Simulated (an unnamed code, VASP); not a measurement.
**AlPt3 in VASP and in the unnamed code**

INCAR

```
PREC = Accurate
ENCUT = 520
EDIFF = 1E-8
ISMEAR = -1
SIGMA = 0.15
LREAL = False
LASPH = True
NELM = 100
ALGO = Normal
ISIF = 2
LWAVE = False
LCHARG = False
GGA = PS
LEFG = True
NBANDS = 24
```

The input KPOINTS:

```
regular mesh
0
Gamma
  12 12 12
```

File POSCAR:

```
AlPt3
1.0
    3.8758534577      0.0000000000      0.0000000000
    0.0000000000      3.8758534577      0.0000000000
    0.0000000000      0.0000000000      3.8758534577
Al Pt
1 3
Direct
    0.0000000000      0.0000000000      0.0000000000
    0.0000000000      0.5000000000      0.5000000000
    0.5000000000      0.5000000000      0.0000000000
    0.5000000000      0.0000000000      0.5000000000
```

Input for the unnamed code:

```yaml
crystal:
  lattice:
    - [3.8758534577, 0.0, 0.0]
    - [0.0, 3.8758534577, 0.0]
    - [0.0, 0.0, 3.8758534577]
  atoms:
    - { symbol: Al, position: [0.0, 0.0, 0.0] }
    - { symbol: Pt, position: [0.0, 0.5, 0.5] }
    - { symbol: Pt, position: [0.5, 0.5, 0.0] }
    - { symbol: Pt, position: [0.5, 0.0, 0.5] }
basis:
  ecutwfc: 420
kpoints:
  mp_grid: { grid: [12, 12, 12] }
hamiltonian:
  xc: pbesol
scf:
  occupations: { method: fermi_dirac, width: 0.15 }
output:
  forces: true
  stress: true
  eigenvalues: true
  efg: {}
checkpoint:
  read: start.run
  write: ck
  compress: false
  write_wavefunctions: false
  write_every: 100000
```

Alike in both runs: task electric field gradients; functional PBEsol; k mesh 12 × 12 × 12; occupations fermi-dirac, width 0.15 eV; no spin polarisation.

|  | VASP | unnamed code |
| --- | --- | --- |
| version | VASP 6.6.1 | unnamed code |
| potentials or method | VASP PAW PBE potentials, release 64 (Al, Pt) | scalar-relativistic, plane waves, PAW |
| plane-wave cutoff (eV) | 520 | 420 |
| valence electrons in the cell | 33 | 57 |

VASP gave:

| Property | Result |
| --- | --- |
| gap on the k mesh at the Fermi level (eV) | none |
| pressure (GPa) | -0.3 |
| Vzz of the field gradient on the site that differs most (V/Å²) | -129.4 |

Question: Which values does the unnamed code return?

Answer: gap on the k mesh at the Fermi level (eV): none; pressure (GPa): 0.0; Vzz of the field gradient on the site that differs most (V/Å²): -113.5.

A gap of «none» marks a metal or a gap that the smearing closes. The functional is the same, so the differences come from potentials, cutoffs and numerics. The two sets of potentials don't hold the same shells in valence. The unnamed code warned: «gradients_without_spin_orbit».

Caveats: the PAW data sets were made with another functional, which shifts forces and pressure a little (VASP). Spin-orbit coupling is left out, which matters for the levels of Pt.
